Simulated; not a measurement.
# A vibration from a frozen displacement in CsBr

Theory: DFT PBE, scalar-relativistic, plane waves, PAW. The runs took a 420 eV cutoff, a Γ-centred 6×6×6 mesh and Gaussian smearing (0.05 eV). Spin–orbit coupling is left out, which matters for the heavy elements here. No spin polarisation. Energies are free energies at this smearing, counted from the undisturbed cell; pressure is positive in compression.

Reference structure (as given, not relaxed at this level; it stands at 1.1 GPa):

```
Cs Br
1.0
     4.28600    0.00000    0.00000
     0.00000    4.28600    0.00000
     0.00000    0.00000    4.28600
Cs Br
1 1
Direct
  0.00000 0.00000 0.00000
  0.50000 0.50000 0.50000
```

Every Br atom is moved by x along the Cartesian unit vector (1.000, 0.000, 0.000); the cell and all other atoms stay fixed. The cell's volume is 78.73 Å³; the moved atoms weigh 79.904 u together and the others 132.905 u. Some rows repeat others by symmetry and weren't run.

| x (Å) | ΔE (meV/cell) | total force on the moved atoms along the move (eV/Å) | pressure (GPa) |
| --- | --- | --- | --- |
| -0.3000 | 40.07 | 0.2704 | 1.4635 |
| -0.2625 | 30.59 | 0.2353 | 1.3677 |
| -0.2250 | 22.42 | 0.2007 | 1.2844 |
| -0.1875 | 15.53 | 0.1665 | 1.2139 |
| -0.1500 | 9.92 | 0.1327 | 1.1560 |
| -0.1125 | 5.57 | 0.0993 | 1.1110 |
| -0.0750 | 2.47 | 0.0660 | 1.0788 |
| -0.0375 | 0.62 | 0.0330 | 1.0595 |
| 0.0000 | 0.00 | 0.0000 | 1.0530 |
| 0.0375 | 0.62 | -0.0330 | 1.0595 |
| 0.0750 | 2.47 | -0.0660 | 1.0788 |
| 0.1125 | 5.57 | -0.0993 | 1.1110 |
| 0.1500 | 9.92 | -0.1327 | 1.1560 |
| 0.1875 | 15.53 | -0.1665 | 1.2139 |
| 0.2250 | 22.42 | -0.2007 | 1.2844 |
| 0.2625 | 30.59 | -0.2353 | 1.3677 |
| 0.3000 | 40.07 | -0.2704 | 1.4635 |

Task: What frequency belongs to this motion?

Result: The force constant is k = −dF/dx = 0.880 eV/Å², from the parabola through x = -0.0375, 0 and 0.0375. In every cell the moved atoms swing against the rest, so the mass is μ = m₁m₂/(m₁ + m₂) = 49.902 u, and ν̃ = 521.5 cm⁻¹ × √(|k|/μ) = 69 cm⁻¹, at this cell's pressure of 1.1 GPa. To first order in x, and within 1 %, the force on every atom lies along the move and, within each of the two groups, in proportion to the atom's mass, so this is itself a mode at the zone centre of this cell, taken without macroscopic field (the transverse frequency in a polar insulator).

Task: How far does the harmonic law reach?

Result: At x = -0.300 Å, kx²/2 = 39.60 meV against the computed 40.07 meV (+1.2 %): the well is still close to harmonic there.

Task: The pressure changes with x². What does that say about the frequency under compression?

Result: With E = k(V)x²/2, k ∝ V^(−2γ) and x scaling with the cell as V^(1/3), P − P0 = −∂E/∂V = (2γ − 2/3) ΔE/V. At x = 0.0750 Å, V(P − P0) = 78.73 × 0.02580 / 160.2 eV = 12.68 meV and ΔE = 2.47 meV, so γ = 1/3 + V(P − P0)/(2ΔE) = 2.90. This is the Grüneisen parameter of the motion under uniform scaling of the cell: shrinking the cell evenly by 1 % in volume raises the frequency by about 2.90 %.

Timing: 9 of the runs behind this (PBE single point; inputs of 2 atoms) took 2 to 4.8 s of wall time each (median 4.7 s), on one thread of Arm Neoverse V1. Launch command: `dft run input.yaml --threads 1 --pin off --max-ram 2560MiB --backend cpu --events-out ev --progress --plain --runs-dir out`. The hosts were shared, and the program was a development build.
